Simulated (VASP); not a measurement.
Here is a VASP 6.6.1 calculation.

File INCAR:

```
SYSTEM = SnS
PREC = Accurate
ENCUT = 580
EDIFF = 1E-6
ISMEAR = -5
SIGMA = 0.05
LREAL = .FALSE.
LASPH = .TRUE.
NELM = 100
ALGO = Normal
ISIF = 3
LWAVE = .FALSE.
LCHARG = .FALSE.
GGA = PE
IVDW = 12
IBRION = 2
NSW = 60
EDIFFG = -0.01
```

The input KPOINTS:

```
regular mesh
0
G
  8 8 8
  0 0 0
```

File POSCAR:

```
SnS
1.0
    0.0000000000      2.9000000000      2.9000000000
    2.9000000000      0.0000000000      2.9000000000
    2.9000000000      2.9000000000      0.0000000000
Sn S
1 1
Cartesian
    2.9000000000      2.9000000000      2.9000000000
    0.0000000000      0.0000000000      0.0000000000
```

Potentials or basis: VASP PAW PBE potentials, release 54 (Sn, S).

Run with:

```bash
$ cat potpaw_PBE.54/Sn/POTCAR potpaw_PBE.54/S/POTCAR > POTCAR
$ mpirun -np 1 vasp_std > vasp.out
```

(1) What does it give for the relaxed volume?

(2) Predict the space group after relaxing (to 0.05 Å).

Results:

(1) 23.87 Å³/atom.

(2) Fm-3m (No. 225).

The PBE+D3(BJ) cell relaxation behind this (2 atoms in its input) took 17 s of wall time on one MPI rank of AMD EPYC 9R45 (Zen 5). The host was shared with other jobs.
